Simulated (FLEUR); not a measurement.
**NdSb: single point with PBE**

Crystal: NdSb.

```
CELL_PARAMETERS angstrom
0.00000 3.16900 3.16900
3.16900 0.00000 3.16900
3.16900 3.16900 0.00000
ATOMIC_POSITIONS crystal
Nd 0.00000 0.00000 0.00000
Sb 0.50000 0.50000 0.50000
```

- Program: FLEUR MaX-R8.1 (later development tree)
- Task: single point
- Functional: PBE
- Potentials or basis: all-electron
- Basis: FLAPW
- Kmax: 4.1 1/bohr
- k mesh: 7 × 7 × 7
- Occupations: fermi-dirac, width 0.05 eV
- Spin: collinear spin, ferromagnetic start
- Starting moments: [3.0, 0.0] μB
- Gmax: 12.7 1/bohr
- Muffin-tin radii: Nd 2.66, Sb 2.55 bohr
- lmax: Nd 11, Sb 11
- Local orbitals a species: Nd 5, Sb 6
- Max iterations: 60
- Mixing factor: 0.05
- Mixer: Anderson
- Mixer history: 15
- Density convergence: 1e-05 me/bohr^3

```json
{
  "Band gap on the k mesh": "none (metal or under the smearing width)",
  "Net moment": "3.10 μB per cell",
  "Site moments": "Nd +3.19; Sb -0.11 μB",
  "Valence electrons inside the program's atomic spheres": "Nd 11.55; Sb 19.04 (radii Nd 2.66, Sb 2.55 bohr)"
}
```

Levels at points of the mesh, in eV from the Fermi level:
Spin up:
```csv
k point,band 16,band 17,band 18,band 19,band 20,band 21,band 22,band 23
"(0.00, 0.00, 0.00)",-0.50,-0.11,0.06,0.06,0.06,1.55,1.55,1.55
```
Spin down:
```
           k point  band 14  band 15  band 16  band 17  band 18  band 19
(0.00, 0.00, 0.00)     0.44     0.44     0.44     1.90     1.90     1.90
```

Core levels (eV from the Fermi level):
```tsv
atom	levels
1 Nd	1s1/2 -43361.1, 2s1/2 -7008.6, 2p1/2 -6629.9, 2p3/2 -6109.9, 3s1/2 -1520.1, 3p1/2 -1358.4, 3p3/2 -1254.7, 4s1/2 -302.0, 3d3/2 -973.3, 3d5/2 -950.9, 4p1/2 -241.0, 4p3/2 -218.4, 4d3/2 -118.1, 4d5/2 -114.1
2 Sb	1s1/2 -30279.8, 2s1/2 -4601.4, 2p1/2 -4304.3, 2p3/2 -4052.5, 3s1/2 -897.5, 3p1/2 -776.1, 3p3/2 -729.6, 4s1/2 -142.8, 3d3/2 -515.3, 3d5/2 -505.6
```

Run time: 4.9 min on 1 thread of Arm Neoverse V1 (shared host), peak memory 0.09 GiB.

Caveat: the magnetic or orbital state may not be the lowest; spin-orbit coupling is left out, which moves the levels of the heavy elements; without U or exact exchange the f levels are misplaced, which can close gaps and shift moments and volumes. The state reached can hang on the start; a lower one may exist.
